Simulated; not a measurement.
**TiNi: single point with PBEsol**

Crystal: TiNi.

```xyz
4
Lattice="2.7999 0.0000 0.0000 -0.0013 4.1711 0.0000 -0.4519 -0.0091 4.6491" Properties=species:S:1:pos:R:3 pbc="T T T"
Ni   -0.0221    1.0389    0.8278
Ni    2.3688    3.1231    3.8213
Ti    1.4496    3.1238    1.3404
Ti    0.8971    1.0382    3.3086
```

The cell is a database's computed one.

```yaml
Program: an electronic-structure code
Task: single point
Functional: PBEsol
Potentials_or_basis: built-in PAW
Cutoff: "420 eV (not typed: the program's choice for these potentials)"
k_mesh: 10 × 7 × 6
Occupations: fermi-dirac, width 0.05 eV
Spin: collinear spin, ferrimagnetic start
Starting_moments: "[1.0, -0.5, 1.0, -0.5] μB"
```

- Pressure: -6.4 GPa
- Largest force: 0.256 eV/Å
- Band gap on the k mesh: none (metal or under the smearing width)
- Net moment: 0.00 μB per cell
- Absolute moment: 0.00 μB per cell

Forces on the atoms (eV/Å):
```
Ni   0.050  0.012 -0.144
Ni  -0.050 -0.012  0.144
Ti   0.056  0.009 -0.249
Ti  -0.056 -0.009  0.249
```

Stress tensor (GPa, compression positive):
```
-5.98  0.01 -0.31
 0.01 -6.51  0.15
-0.31  0.15 -6.80
```

Levels at points of the mesh, in eV from the Fermi level:
Spin up:
| k point | band 26 | band 27 | band 28 | band 29 | band 30 | band 31 | band 32 | band 33 | band 34 | band 35 |
| --- | --- | --- | --- | --- | --- | --- | --- | --- | --- | --- |
| (0.00, 0.00, 0.00) | -1.56 | -1.50 | -1.36 | -0.57 | 0.13 | 0.14 | 0.34 | 0.96 | 2.36 | 2.38 |
| (0.00, 0.00, -0.50) | -1.78 | -1.65 | -1.58 | -0.89 | 0.05 | 0.09 | 0.15 | 0.41 | 1.32 | 2.26 |
| (-0.50, 0.00, 0.00) | -2.02 | -1.66 | -1.24 | -1.07 | -0.75 | 0.07 | 0.23 | 0.75 | 1.17 | 2.21 |
| (-0.50, 0.00, -0.50) | -1.75 | -1.48 | -0.91 | -0.63 | -0.25 | -0.17 | 0.62 | 1.08 | 2.03 | 2.14 |
Spin down:
| k point | band 26 | band 27 | band 28 | band 29 | band 30 | band 31 | band 32 | band 33 | band 34 | band 35 |
| --- | --- | --- | --- | --- | --- | --- | --- | --- | --- | --- |
| (0.00, 0.00, 0.00) | -1.56 | -1.50 | -1.36 | -0.57 | 0.13 | 0.14 | 0.34 | 0.96 | 2.36 | 2.38 |
| (0.00, 0.00, -0.50) | -1.78 | -1.65 | -1.58 | -0.89 | 0.05 | 0.09 | 0.15 | 0.41 | 1.32 | 2.26 |
| (-0.50, 0.00, 0.00) | -2.02 | -1.66 | -1.24 | -1.07 | -0.75 | 0.07 | 0.23 | 0.75 | 1.17 | 2.21 |
| (-0.50, 0.00, -0.50) | -1.75 | -1.48 | -0.91 | -0.63 | -0.25 | -0.17 | 0.62 | 1.08 | 2.03 | 2.14 |

Wall time 110 s on 2 threads of Intel(R) Xeon(R) 6975P-C (Granite Rapids), with other jobs on the host, peak memory 1.1 GiB.

Caveat: the PAW data sets come from PBE, with cores solved anew for the run's functional, which leaves a small shift of forces and pressure; the starting moments weren't kept.
